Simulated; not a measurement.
# A point defect in SiO$_{2}$

Computed with DFT PBE, scalar-relativistic, plane waves, PAW. Run with 420 eV cutoff, 2×2×2 k-mesh, Gaussian smearing of 0.01 eV, collinear spin.

Host crystal, relaxed:

```yaml
crystal:
  lattice:
    - [5.09930, 0.00000, 0.00000]
    - [-2.54965, 4.41613, 0.00000]
    - [0.00000, 0.00000, 8.62857]
  atoms:
    - { symbol: Si, position: [0.66667, 0.33333, 0.93720] }
    - { symbol: Si, position: [0.66667, 0.33333, 0.56280] }
    - { symbol: Si, position: [0.33333, 0.66667, 0.06280] }
    - { symbol: Si, position: [0.33333, 0.66667, 0.43720] }
    - { symbol: O, position: [0.00000, 0.41738, 0.00000] }
    - { symbol: O, position: [0.41738, 0.41738, 0.50000] }
    - { symbol: O, position: [0.58262, 0.00000, 0.50000] }
    - { symbol: O, position: [0.58262, 0.58262, 0.00000] }
    - { symbol: O, position: [0.00000, 0.58262, 0.50000] }
    - { symbol: O, position: [0.66667, 0.33333, 0.75000] }
    - { symbol: O, position: [0.33333, 0.66667, 0.25000] }
    - { symbol: O, position: [0.41738, 0.00000, 0.00000] }
```

Supercell of 36 atoms, rows in host cell vectors: 0 0 -1; 1 -1 0; -2 -1 0. Atoms relax at the host's cell, keeping the symmetry that the supercell leaves at the site. The cell is small, so energies carry finite-size errors of tenths of an eV. The host's Kohn–Sham gap is 5.45 eV. Atoms are taken from and returned to the elements' standard states.

The defect is a foreign atom on a Si site at (0.667, 0.333, 0.937) of the host cell.

```json
{"charge": "0", "E_f at the valence band top (eV)": "10.29", "moment (μB)": "3.00", "largest move (Å)": "0.27", "atoms near the site": "1 O at 1.77 Å, 3 O at 1.84 Å"}
```

Which element is it? Judge by the nearest distance in charge 0 and covalent radii.
A. Sr
B. Zr
C. Cu
D. Re
E. Cd

C. The nearest neighbour is O at 1.77 Å, and the summed covalent radii with O are 2.10 Å for Cd, 1.98 Å for Cu, 2.17 Å for Re, 2.61 Å for Sr, 2.41 Å for Zr, so Cu fits best. Bonds can miss such sums by a tenth of an ångström or more.

This form isn't the usual stable structure of the compound.

Time and hardware: 5 of the runs behind this took 1.4 s to 2.2 min of wall time each (median 5.4 s), on 1 to 4 threads of Arm Neoverse V1 (where recorded). Of these: PBE single point, 4.9 s on 4 threads; PBE relaxation, 2.2 min on 4 threads. Launch command of the longest: `dft run input.yaml --threads 4 --pin off --max-ram 10240MiB --backend cpu --events-out ev --progress --plain --runs-dir out`. The times give a sense of scale, and aren't a controlled comparison. Some machines were shared, and the program was a development build.
